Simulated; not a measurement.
Calculated electric field gradients for Ag

The cell is a COD entry, whose atoms a relaxation with PBE at fixed cell left in place.

```xyz
2
Lattice="2.9300 0.0000 0.0000 -1.4650 2.5375 0.0000 0.0000 0.0000 4.7900" Properties=species:S:1:pos:R:3 pbc="T T T"
Ag    0.0000    1.6916    1.1975
Ag    1.4650    0.8458    3.5925
```

Sites (sets of like atoms) are named by element and the number of their first atom in this list.

Computed with an electronic-structure code: DFT, PBE, plane waves and PAW, scalar-relativistic, 420 eV cutoff, Γ-centred 18×18×10 k-points, Fermi–Dirac smearing 0.05 eV.

V_zz is the principal component of the electric field gradient with the largest magnitude, η = (V_xx − V_yy)/V_zz and C_Q = eQV_zz/h.

Task: What field gradients does the calculation give at each kind of site?

Result: 

```json
{"site": "Ag", "atoms (order as listed)": "1, 2", "first shell": "12 Ag at 2.93 Å", "V_zz (10²¹ V/m²)": "0.094", "η": "0.00", "C_Q (MHz)": "–"}
```

An axis of threefold or higher order runs through Ag, so V_zz lies along it and η is zero.

Ag has no stable isotope with a ground-state quadrupole moment in the table, so no C_Q is given.

With no gap above 0.1 eV, as in a metal, the gradients can converge slowly in k. Without spin–orbit coupling (the program notes it for Ag) the gradients can shift by some per cent, and by up to a factor of two, as the program warns.

The run behind this (2 atoms in its input) took 11 s (wall time) on one thread of Intel Xeon 6975P-C (Granite Rapids), with a peak memory of 0.48 GiB. Launch command: `dft run input.yaml --threads 1 --pin off --max-ram 3072MiB --backend cpu --events-out ev --progress --plain --runs-dir out`. The host was shared, so the time is rough. The program was a development build.
